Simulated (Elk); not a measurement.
# LaTe: equation of state with PBE

LaTe:

```xyz
2
Lattice="0.0000 3.2180 3.2180 3.2180 0.0000 3.2180 3.2180 3.2180 0.0000" Properties=species:S:1:pos:R:3 pbc="T T T"
La    0.0000    0.0000    0.0000
Te    3.2180    3.2180    3.2180
```

```yaml
Program: Elk 11.2.3 (patched build)
Task: equation of state
Functional: PBE
Potentials_or_basis: APW+lo converged
rgkmax: 10
k_mesh: 7 × 7 × 7
Occupations: fermi-dirac, width 0.05 eV
Spin: no spin polarisation
Local_orbitals_added_to_the_species_files: "[\"La f\"]"
Muffin-tin_radii: Te 2.6, La 2.8 bohr
gmaxvr: 20
lmaxapw: 10
lmaxo: 8
nrmtscf: 1.5
nxlo: 2
lorbcnd: yes
nempty: 8
epspot: 1e-06
epsengy: 1e-05
maxscl: 120
tforce: yes
```

```json
{"Equilibrium volume": "34.17 Å³/atom", "Bulk modulus": "55 GPa", "Pressure derivative of the bulk modulus": "4.6"}
```

Energy against volume, from the lowest point:
```
volume (Å³/atom)  energy (meV/atom)
          31.325              47.13
          31.991              26.51
          32.658              12.18
          33.324               3.53
          33.991               0.00
          34.657               0.99
          35.324               6.08
```

All runs of the series together: 2.3 min on 4 threads of Arm Neoverse V2, on a shared host.

Spin-orbit coupling is left out, which matters for the levels of La, Te. Zero-point motion and thermal expansion aren't in these numbers.
